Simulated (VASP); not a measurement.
# BN (F-43m) in VASP: notebook

Runs on BN. Level: PBE. Tasks: single point.

Everything below comes from runs of VASP 6.6.1. Logs are shortened: lines on timing, memory, paths and dates and some standing lists are left out, and cuts for length are marked.

**The experiment to reproduce.**

A printed reference work, monograph reports, for a bulk crystal of BN at 300 K: band gap 6.4 eV (indirect).

How close the calculation comes is told below.

**1. The cell of the first run**

Symmetry: F-43m, No. 216, cubic system. The conventional cell has a = 3.625 Å, b = 3.625 Å, c = 3.625 Å, α = 90.00°, β = 90.00°, γ = 90.00°. Within 2.1 Å of B (site symmetry -43m) lie 4 N at 1.57 Å. N (site symmetry -43m) has 4 B at 1.57 Å within 2.1 Å.

**2. Single point, PBE**

File INCAR:

```
SYSTEM = BN
PREC = Accurate
ENCUT = 600
EDIFF = 1E-6
ISMEAR = -4
SIGMA = 0.02
LREAL = .FALSE.
LASPH = .TRUE.
NELM = 120
ALGO = Normal
ISIF = 2
LWAVE = .FALSE.
LCHARG = .FALSE.
GGA = PE
NBANDS = 11
GGA_COMPAT = .FALSE.
```

File KPOINTS:

```
regular mesh
0
G
  12 12 12
  0 0 0
```

File POSCAR:

```
BN
1.0
    0.0000000000      1.8123266322      1.8123266322
    1.8123266322      0.0000000000      1.8123266322
    1.8123266322      1.8123266322      0.0000000000
B N
1 1
Direct
    0.0000000000      0.0000000000      0.0000000000
    0.7500000000      0.7500000000      0.7500000000
```

Potentials or basis: VASP PAW PBE potentials, release 64 (B, N).

The run is started by

```sh
> cat potpaw_PBE.64/B/POTCAR potpaw_PBE.64/N/POTCAR > POTCAR
> mpirun -np 1 vasp_std > vasp.out
```

OUTCAR:

```text
SYSTEM = BN
   PREC = Accurate
   ENCUT = 600
   EDIFF = 1E-6
   ISMEAR = -4
   LREAL = .FALSE.
   LASPH = .TRUE.
   NELM = 120
   ISIF = 2
   GGA = PE

 ion  position               nearest neighbor table
   1  0.000  0.000  0.000-   2 1.57   2 1.57   2 1.57   2 1.57
   2  0.750  0.750  0.750-   1 1.57   1 1.57   1 1.57   1 1.57

  LATTYP: Found a face centered cubic cell.
 ALAT       =     3.6246532644

  Lattice vectors:

 A1 = (   0.0000000000,   1.8123266322,   1.8123266322)
 A2 = (   1.8123266322,   0.0000000000,   1.8123266322)
 A3 = (   1.8123266322,   1.8123266322,   0.0000000000)

Analysis of symmetry for initial positions (statically):
=====================================================================
 Subroutine PRICEL returns:
 Original cell was already a primitive cell.

 Routine SETGRP: Setting up the symmetry group for a
 face centered cubic supercell.

 Subroutine GETGRP returns: Found 24 space group operations
 (whereof 24 operations were pure point group operations)
 out of a pool of 48 trial point group operations.

The static configuration has the point symmetry T_d .

Analysis of symmetry for dynamics (positions and initial velocities):
=====================================================================
 Subroutine PRICEL returns:
 Original cell was already a primitive cell.

 Routine SETGRP: Setting up the symmetry group for a
 face centered cubic supercell.

 Subroutine GETGRP returns: Found 24 space group operations
 (whereof 24 operations were pure point group operations)
 out of a pool of 48 trial point group operations.

The dynamic configuration has the point symmetry T_d .

 Subroutine INISYM returns: Found 24 space group operations
 (whereof 24 operations are pure point group operations),
 and found     1 'primitive' translations

----------------------------------------------------------------------------------------

                                     Primitive cell

  volume of cell :      11.9053

  direct lattice vectors                    reciprocal lattice vectors
     0.000000000  1.812326632  1.812326632    -0.275888458  0.275888458  0.275888458
     1.812326632  0.000000000  1.812326632     0.275888458 -0.275888458  0.275888458
     1.812326632  1.812326632  0.000000000     0.275888458  0.275888458 -0.275888458

  length of vectors
     2.563016903  2.563016903  2.563016903     0.477852827  0.477852827  0.477852827

  position of ions in fractional coordinates (direct lattice)
     0.000000000  0.000000000  0.000000000
     0.750000000  0.750000000  0.750000000

  ion indices of the primitive-cell ions
   primitive index   ion index
                 1           1
                 2           2

----------------------------------------------------------------------------------------

 KPOINTS: regular mesh

Automatic generation of k-mesh.
 Grid dimensions read from file:
 generate k-points for:   12   12   12

 Generating k-lattice:

  Cartesian coordinates                     Fractional coordinates (reciprocal lattice)
    -0.022990705  0.022990705  0.022990705     0.083333333  0.000000000  0.000000000
     0.022990705 -0.022990705  0.022990705     0.000000000  0.083333333  0.000000000
     0.022990705  0.022990705 -0.022990705     0.000000000  0.000000000  0.083333333

  Length of vectors
     0.039821069  0.039821069  0.039821069

  Shift w.r.t. Gamma in fractional coordinates (k-lattice)
     0.000000000  0.000000000  0.000000000

 TETIRR: Found    247 inequivalent tetrahedra from    10368

 Subroutine IBZKPT returns following result:
 ===========================================

 Found     72 irreducible k-points:

 Following reciprocal coordinates:
            Coordinates               Weight
  0.000000  0.000000  0.000000      1.000000
  0.083333  0.000000  0.000000      8.000000
  0.166667  0.000000  0.000000      8.000000
  0.250000  0.000000  0.000000      8.000000
  0.333333  0.000000  0.000000      8.000000
  0.416667  0.000000  0.000000      8.000000
[... 16 lines left out ...]
  0.500000  0.166667  0.000000     24.000000
 -0.416667  0.166667  0.000000     24.000000
 [... further k-points ...]
   k-points           NKPTS =     72   k-points in BZ     NKDIM =     72   number of bands    NBANDS=     11
   number of dos      NEDOS =    301   number of ions     NIONS =      2
   total plane-waves  NPLWV =   8000
   dimension x,y,z NGX =    20 NGY =   20 NGZ =   20
   dimension x,y,z NGXF=    40 NGYF=   40 NGZF=   40
   ions per type =               1   1
   NGX,Y,Z   is equivalent  to a cutoff of  12.97, 12.97, 12.97 a.u.
   NGXF,Y,Z  is equivalent  to a cutoff of  25.95, 25.95, 25.95 a.u.
 SYSTEM =  BN
   PREC   = accura    normal or accurate (medium, high low for compatibility)
   ISTART =      0    job   : 0-new  1-cont  2-samecut
   ICHARG =      2    charge: 1-file 2-atom 10-const
   ISPIN  =      1    spin polarized calculation?
   LNONCOLLINEAR =      F non collinear calculations
   LSORBIT =      F    spin-orbit coupling
   LASPH  =      T    aspherical Exc in radial PAW
   ENCUT  =  600.0 eV  44.10 Ry    6.64 a.u.   5.12  5.12  5.12*2*pi/ulx,y,z
   NELM   =    120;   NELMIN=  2; NELMDL= -5     # of ELM steps
   EDIFF  = 0.1E-05   stopping-criterion for ELM
   LREAL  =      F    real-space projection
   EDIFFG = 0.1E-04   stopping-criterion for IOM
   NSW    =      0    number of steps for IOM
   IBRION =     -1    ionic relax: 0-MD 1-quasi-New 2-CG
   NFREE  =      0    steps in history (QN), initial steepest desc. (CG)
   ISIF   =      2    stress and relaxation
   ISYM   =      2    0-nonsym 1-usesym 2-fastsym
   POTIM  = 0.5000    time-step for ionic-motion
   TEBEG  =    0.0;   TEEND  =   0.0 temperature during run
   PSTRESS=    0.0 pullay stress
   NELECT =       8.0000    total number of electrons
   NUPDOWN=      -1.0000    fix difference up-down
   EMIN   =  10.00;   EMAX   =-10.00  energy-range for DOS
   EFERMI =   0.00;   METHOD = LEGACY
   ISMEAR =    -4;   SIGMA  =   0.02  broadening in eV -4-tet -1-fermi 0-gaus
   EFERMI_NEDOS =   21; number of points for ismear=-14 and -15
   IALGO  =     38    algorithm
   IMIX   =      4    mixing-type and parameters
     AMIX     =   0.40;   BMIX     =  1.00
     AMIX_MAG =   1.60;   BMIX_MAG =  1.00
  volume/ion in A,a.u.               =       5.95        40.17
  Fermi-wavevector in a.u.,A,eV,Ry     =   1.433920  2.709717 27.975313  2.056128
  Thomas-Fermi vector in A             =   2.553386
   LORBIT       =      0    0 simple, 1 ext, 2 COOP (PROOUT), +10 PAW based schemes
   GGA     = PE    functional components
   LHFCALC =     F    Hartree Fock is set to
   AEXX    =    0.0000 exact exchange contribution
   IVDW    =     0    specifies the selected vdW correction
   LEPSILON=     F    determine dielectric tensor
   LRPA    =     F    only Hartree local field effects (RPA)
 non-spin polarized calculation
 Fermi weights with tetrahedron method witout Bloechl corrections
  energy-cutoff  :      600.00
  volume of cell :       11.91
 maximum number of plane-waves:       415
   NGX = 11   NGY = 11   NGZ = 11

 number of electron       7.9999999 magnetization

 Free energy of the ion-electron system (eV)
  ---------------------------------------------------
  ext. energy  EPLUGINS =         0.00000000
  ---------------------------------------------------
  free energy    TOTEN  =       -17.45462959 eV

  energy without entropy =      -17.45462959  energy(sigma->0) =      -17.45462959

 E-fermi :   7.4059     XC(G=0): -12.7827

 val. band max:        7.3043165603   @ k =   0.0000   0.0000   0.0000
 cond. band min:      11.7552894760   @ k =   0.5000   0.5000   0.0000
 fundamental gap:      4.4509729158
 Fermi energy:         7.4058779106

 k-point     1 :       0.0000    0.0000    0.0000
  band No.  band energies     occupation
      1     -12.8358      2.00000
      2       7.3043      2.00000
      3       7.3043      2.00000
      4       7.3043      2.00000
      5      16.0860      0.00000
      6      16.0860      0.00000
      7      16.0860      0.00000
      8      17.5245      0.00000
      9      31.9066      0.00000
     10      34.9734      0.00000
     11      34.9734      0.00000

 k-point     2 :       0.0833    0.0000    0.0000
  band No.  band energies     occupation
      1     -12.6678      2.00000
      2       6.3969      2.00000
      3       7.1253      2.00000
      4       7.1253      2.00000
      5      16.2841      0.00000
      6      16.3578      0.00000
      7      16.3578      0.00000
      8      18.0942      0.00000
      9      31.7205      0.00000
     10      32.7789      0.00000
     11      32.7789      0.00000

 k-point     3 :       0.1667    0.0000    0.0000
  band No.  band energies     occupation
      1     -12.1705      2.00000
      2       4.3089      2.00000
      3       6.6894      2.00000
      4       6.6894      2.00000
      5      16.5799      0.00000
      6      16.9896      0.00000
      7      16.9896      0.00000
      8      19.4304      0.00000
      9      31.1949      0.00000
     10      31.2326      0.00000
     11      31.2326      0.00000

 k-point     4 :       0.2500    0.0000    0.0000
  band No.  band energies     occupation
      1     -11.3674      2.00000
      2       1.8576      2.00000
      3       6.1857      2.00000
      4       6.1857      2.00000
      5      16.8673      0.00000
      6      17.5946      0.00000
      7      17.5946      0.00000
      8      20.7697      0.00000
      9      30.6529      0.00000
     10      30.8282      0.00000
     11      30.8282      0.00000

 k-point     5 :       0.3333    0.0000    0.0000
  band No.  band energies     occupation
      1     -10.3221      2.00000
      2      -0.5161      2.00000
      3       5.7558      2.00000
      4       5.7558      2.00000
      5      17.1185      0.00000
      6      17.9080      0.00000
      7      17.9080      0.00000
      8      21.7438      0.00000
      9      30.4235      0.00000
     10      31.6113      0.00000
     11      31.6113      0.00000
[... 211 lines left out ...]
 k-point    21 :       0.3333    0.1667    0.0000
  band No.  band energies     occupation
      1     -10.4891      2.00000
      2       1.2560      2.00000
      3       4.5565      2.00000
      4       4.8328      2.00000
      5      15.3630      0.00000
      6      19.5006      0.00000
      7      20.0312      0.00000
      8      20.0435      0.00000
      9      26.6905      0.00000
     10      33.6021      0.00000
     11      35.3301      0.00000

 k-point    22 :       0.4167    0.1667    0.0000
  band No.  band energies     occupation
      1      -9.4336      2.00000
      2      -0.8197      2.00000
      3       4.1887      2.00000
      4       4.3738      2.00000
      5      15.7705      0.00000
      6      19.6282      0.00000
      7      20.1195      0.00000
      8      20.9881      0.00000
      9      27.5986      0.00000
     10      33.3815      0.00000
     11      35.5955      0.00000

 k-point    23 :       0.5000    0.1667    0.0000
  band No.  band energies     occupation
      1      -8.4785      2.00000
      2      -2.3597      2.00000
      3       3.6071      2.00000
      4       4.4456      2.00000
      5      16.1264      0.00000
      6      19.5584      0.00000
      7      19.8797      0.00000
      8      22.2814      0.00000
      9      27.9728      0.00000
     10      33.5536      0.00000
     11      34.7997      0.00000

 k-point    24 :      -0.4167    0.1667    0.0000
  band No.  band energies     occupation
      1      -8.2964      2.00000
      2      -2.6247      2.00000
      3       3.2081      2.00000
      4       4.7579      2.00000
      5      16.5770      0.00000
      6      19.4113      0.00000
      7      19.4872      0.00000
      8      22.8904      0.00000
      9      28.2595      0.00000
     10      32.5558      0.00000
     11      33.8240      0.00000

 [... further k-points ...]

------------------------ aborting loop because EDIFF is reached ----------------------------------------

  FORCE on cell =-STRESS in cart. coord.  units (eV):
  Direction    XX          YY          ZZ          XY          YZ          ZX
  --------------------------------------------------------------------------------------
  -------------------------------------------------------------------------------------
  Total       -0.0015178     -0.0015178     -0.0015178      0.0000000      0.0000000      0.0000000
  in kB       -0.2042604     -0.2042604     -0.2042604      0.0000000      0.0000000      0.0000000
  external PRESSURE =      -0.2042604 kB  Pullay stress =       0.0000000 kB

 VOLUME and BASIS-vectors are now :
 -----------------------------------------------------------------------------
  energy-cutoff  :      600.00
  volume of cell :       11.91
      direct lattice vectors                 reciprocal lattice vectors
     0.000000000  1.812326632  1.812326632    -0.275888458  0.275888458  0.275888458
     1.812326632  0.000000000  1.812326632     0.275888458 -0.275888458  0.275888458
     1.812326632  1.812326632  0.000000000     0.275888458  0.275888458 -0.275888458

 POSITION                                       TOTAL-FORCE (eV/Angst)
 -----------------------------------------------------------------------------------
      0.00000      0.00000      0.00000        -0.000000     -0.000000     -0.000000
      2.71849      2.71849      2.71849         0.000000      0.000000      0.000000
 -----------------------------------------------------------------------------------
    total drift:                               -0.000000     -0.000000     -0.000000

  FREE ENERGIE OF THE ION-ELECTRON SYSTEM (eV)
  ---------------------------------------------------
  free  energy   TOTEN  =       -17.4546295904 eV

  energy  without entropy=      -17.4546295904  energy(sigma->0) =      -17.45462959
```

Wall time 9.5 s (1 thread of AMD EPYC 7R43 (Zen 3), shared host); peak memory 0.09 GiB.

Results:

| Quantity | Value |
| --- | --- |
| Free energy | -17.4546 eV |
| Pressure | 0.0 GPa |
| Band gap on the k mesh | 4.45 eV (least direct gap 8.78 eV) |

**3. Single point, PBE**

File INCAR:

```
PREC = Accurate
ENCUT = 600
EDIFF = 1E-6
ISMEAR = 0
SIGMA = 0.01
LREAL = False
LASPH = True
NELM = 120
ALGO = Normal
ISIF = 2
LWAVE = False
LCHARG = True
GGA = PE
LELF = True
LVHAR = True
NBANDS = 11
GGA_COMPAT = False
```

File KPOINTS:

```
regular mesh
0
Gamma
  12 12 12
```

POSCAR is that of step 2.

Potentials or basis: VASP PAW PBE potentials, release 64 (B, N).

The run is started by

```sh
> cat potpaw_PBE.64/B/POTCAR potpaw_PBE.64/N/POTCAR > POTCAR
> mpirun -np 1 vasp_std > vasp.out
```

It took 9.7 s on 1 thread of AMD EPYC 7R43 (Zen 3), shared host; peak memory 0.09 GiB.

It converged, with:

* Free energy: -17.4546 eV
* Pressure: 0.0 GPa
* Band gap on the k mesh: 4.45 eV (least direct gap 8.78 eV)

Levels at points of the mesh, in eV from the valence-band top:
```csv
k point,band 1,band 2,band 3,band 4,band 5,band 6,band 7,band 8
"(0.00, 0.00, 0.00)",-20.14,0.00,0.00,0.00,8.78,8.78,8.78,10.22
"(0.50, 0.00, 0.00)",-15.96,-10.62,-1.93,-1.93,10.04,10.66,10.66,15.18
"(0.50, 0.50, 0.00)",-14.61,-8.86,-4.86,-4.86,4.45,9.19,17.80,17.80
```

**4. How close it comes**

Step 2. A measured gap of BN is 6.4 eV (indirect; 300 K; a printed reference work, monograph); the calculated 4.45 eV misses it by -1.95 eV. The value is that of PBE on a finite k mesh, which can miss the band edges, without temperature or zero-point motion. Semilocal functionals fall short of measured gaps as a rule.

Step 3. Measured gap of BN: 6.4 eV (indirect; 300 K; a printed reference work, monograph). This calculation gives 4.45 eV (-1.95 eV). The value is that of PBE on a finite k mesh, which can miss the band edges, without temperature or zero-point motion. Semilocal functionals fall short of measured gaps as a rule.
